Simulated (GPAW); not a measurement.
Runs of GPAW 26.7.0 on Te2Mo. Symmetry: P6_3/mmc, No. 194, hexagonal system. The conventional cell has a = 3.518 Å, b = 3.518 Å, c = 13.974 Å, α = 90.00°, β = 90.00°, γ = 120.00°. Around Te (site symmetry 3m) lie 3 Mo at 2.72 Å. Mo (site symmetry -6m2) is surrounded by 6 Te at 2.72 Å. 

```csv
task,level,potentials or basis,spin,cell,k mesh,cutoff (eV),smearing,maxiter,band path,band points,spin axis theta (degrees),spin axis phi (degrees),grid spacing,other keys,mesh quality,gap on the mesh (eV),pressure (GPa),relaxed volume (Å³/atom),largest force (eV/Å)
band structure,PBE,"GPAW PAW data sets (gpaw-data 1.2.1), fd",off,as given,5 × 5 × 2,-,fermi-dirac 0.05 eV,150,"GMKGALHA,LM,KH",80,-,-,0.2 Å,-,coarse,(a),-,-,0.07
band structure,AM05,"PAW data sets generated in the run's folder for this functional, pw","SOC, no magnetisation",as given,5 × 5 × 2,600,fermi-dirac 0.05 eV,150,"GMKGALHA,LM,KH",60,0,0,-,-,coarse,0.69,(b),-,0.27
one-shot levels on a semilocal density,TPSS,"GPAW PAW data sets (gpaw-data 1.2.1), pw",off,as given,4 × 4 × 1,500,fermi-dirac 0.05 eV,60,-,-,-,-,-,"several, not listed",coarse,0.91,-,-,-
band structure,LDA,"JTH PAW 2.0, LDA, pw",off,as given,5 × 5 × 2,600,fermi-dirac 0.05 eV,150,"GMKGALHA,LM,KH",80,-,-,-,-,coarse,0.64,-2.1,-,0.17
relaxation of cell and atoms,rSCAN,"GPAW PAW data sets (gpaw-data 1.2.1), pw",off,relaxed,5 × 5 × 2,600,fermi-dirac 0.05 eV,150,-,-,-,-,-,-,coarse,1.02,0.0,26.73,0.01
band structure,LDA,"the program's PAW data sets (release 1.2.1) made for this functional, other valence, pw",off,as given,5 × 5 × 2,600,fermi-dirac 0.05 eV,150,"GMKGALHA,LM,KH",80,-,-,-,-,coarse,0.65,-4.7,-,0.33
relaxation of cell and atoms,PBE+D3(BJ),"GPAW PAW data sets (gpaw-data 1.2.1), pw",off,relaxed,5 × 5 × 2,600,fermi-dirac 0.05 eV,150,-,-,-,-,-,-,coarse,0.56,0.0,(c),-
dielectric tensor,PBE,"GPAW PAW data sets (gpaw-data 1.2.1), pw",off,as given,7 × 7 × 2,500,fermi-dirac 0.001 eV,150,-,-,-,-,-,-,not flagged,0.83,-,-,-
```

Q: Fill in the values left out.

A: (a) 0.70; (b) -1.9; (c) 23.94.

Caveats: some runs use coarse meshes; spin-orbit coupling is left out, which moves the levels of the heavy elements (some runs); this functional lacks dispersion, which binds the layers, so the pressure and a relaxed spacing across them are unreliable (some runs); an odd mesh through Γ misses points on the zone boundary, where band edges often lie (some runs); the PAW data sets were made with another functional, which shifts forces and pressure a little (some runs); the real-space grid changes only in steps as the cell moves (some runs); the real-space grid adds noise to forces (some runs); spin-orbit coupling was added after a scalar SCF, so levels and gaps hold it while energy, forces, pressure and moments don't (some runs).

A k mesh can miss the band edges, and rows without SOC leave out spin-orbit coupling on Mo, Te.

The runs don't all hold the same shells in valence.

Timing: 8 timed runs behind this (inputs of 6 atoms) took 3.3 to 31 min of wall time each (median 5.1 min), on one thread of various AMD EPYC, Arm Neoverse and Intel Xeon processors. Of these: AM05 band structure, 3.8 min; LDA band structure (2 runs), 3.3 to 4.8 min each; PBE+D3(BJ) cell relaxation, 5.3 min; PBE band structure, 18 min; rSCAN cell relaxation, 20 min. The times give a sense of scale, and aren't a controlled comparison. The hosts were shared with other jobs, which can slow a run.
